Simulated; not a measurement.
# Mg3ZnO4 (Pm-3m), random displacements

Level of theory: DFT PBEsol, scalar-relativistic, plane waves, PAW. The runs took a 420 eV cutoff, a Γ-centred 6×6×6 mesh and Gaussian smearing (0.05 eV). No spin polarisation. Energies are free energies at this smearing, counted from the undisturbed cell; pressure is positive in compression.

Reference structure (as given, not relaxed at this level, and it needn't be the usual structure):

```xyz
8
Lattice="4.2801 0.0000 0.0000 0.0000 4.2801 0.0000 0.0000 0.0000 4.2801" Properties=species:S:1:pos:R:3 pbc="T T T"
Mg    0.0000    2.1400    2.1400
Mg    2.1400    0.0000    2.1400
Mg    2.1400    2.1400    0.0000
Zn    0.0000    0.0000    0.0000
O     2.1400    0.0000    0.0000
O     2.1400    2.1400    2.1400
O     0.0000    0.0000    2.1400
O     0.0000    2.1400    0.0000
```

The atoms are displaced (Å, in the unstrained cell):

```csv
atom,ux,uy,uz
Mg1,-0.414,-0.160,0.069
Mg2,0.106,0.156,0.032
Mg3,0.118,0.094,0.023
Zn4,0.092,-0.088,0.147
O5,0.027,-0.095,-0.071
O6,-0.190,-0.096,-0.018
O7,0.094,0.096,-0.084
O8,0.166,0.092,-0.098
```

The cell is not strained.

Q: What are the energy change, the stress and the forces?

A: ΔE = 270.7 meV/atom; stress (xx, yy, zz, yz, xz, xy; compression positive) (-1.95, 9.49, 2.07, 0.99, -0.34, 2.04) GPa; gap on the mesh 1.92 eV.
| atom | Fx (eV/Å) | Fy | Fz |
| --- | --- | --- | --- |
| Mg1 | 4.37 | 1.85 | -0.19 |
| Mg2 | -1.93 | -2.39 | -0.17 |
| Mg3 | -1.64 | -0.79 | -0.12 |
| Zn4 | 0.30 | 0.48 | -1.13 |
| O5 | 0.87 | 1.33 | 0.43 |
| O6 | 1.60 | 1.33 | -0.20 |
| O7 | -1.49 | -0.81 | 0.92 |
| O8 | -2.08 | -1.00 | 0.45 |

Of two timed runs behind this (PBEsol single point; inputs of 8 atoms), the shorter took 5.2 s of wall time and the longer 30 s, on 2 threads (processor not recorded). Launch command: `dft run input.yaml --threads 2 --pin off --max-ram 2560MiB --backend cpu --events-out ev --progress --plain --runs-dir out`. The program was a development build.
